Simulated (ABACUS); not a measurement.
HgF2:

```
Hg F
1.0
     0.00000    2.77000    2.77000
     2.77000    0.00000    2.77000
     2.77000    2.77000    0.00000
Hg F
1 2
Direct
  0.00000 0.00000 0.00000
  0.75000 0.75000 0.75000
  0.25000 0.25000 0.25000
```

* Program: ABACUS 3.10.1
* Task: single point
* Functional: PBE
* Potentials or basis: PseudoDojo NC SR 0.4.1 PBE standard
* Cutoff: 1143 eV
* Density cutoff: 4572 eV
* Basis: plane waves
* k mesh: 8 × 8 × 8
* Occupations: fermi-dirac, width 0.05 eV
* Spin: no spin polarisation

On this cell: pressure 5.1 GPa; largest force zero by symmetry; band gap on the k mesh 0.94 eV, direct.

The same run follows on a disturbed copy (atoms moved at random, drawn with an rms of 0.05 Å):

```
Hg F
1.0
     0.00000    2.77000    2.77000
     2.77000    0.00000    2.77000
     2.77000    2.77000    0.00000
Hg F
1 2
Cartesian
  0.0065 -0.0483 -0.0473
  4.1433 4.1625 4.1658
  1.3875 1.3830 1.4226
```

Q: What does the disturbed cell give?

A: The energy moves by +6.2 meV/atom; pressure 5.5 GPa; largest force 0.404 eV/Å; band gap on the k mesh 0.92 eV, direct.

Forces in eV/Å, atoms in the order of the input:
```
Hg  -0.061  0.234  0.324
F    0.022 -0.128 -0.099
F    0.039 -0.106 -0.225
```

Stress tensor (GPa, compression positive):
```
 5.59 -0.14 -0.04
-0.14  5.47  0.22
-0.04  0.22  5.39
```

Caveats: spin-orbit coupling is left out, which moves the levels of the heavy elements.

Cost: of two timed runs behind this (PBE single point; inputs of 3 atoms), the shorter needed 16 s of wall time and the longer 1.9 min, on 4 MPI ranks of Intel Xeon Platinum 8259CL (Skylake/Cascade Lake). Launch command: `OMP_NUM_THREADS=1 mpirun -np 4 abacus > log`. The hosts were shared with other jobs.
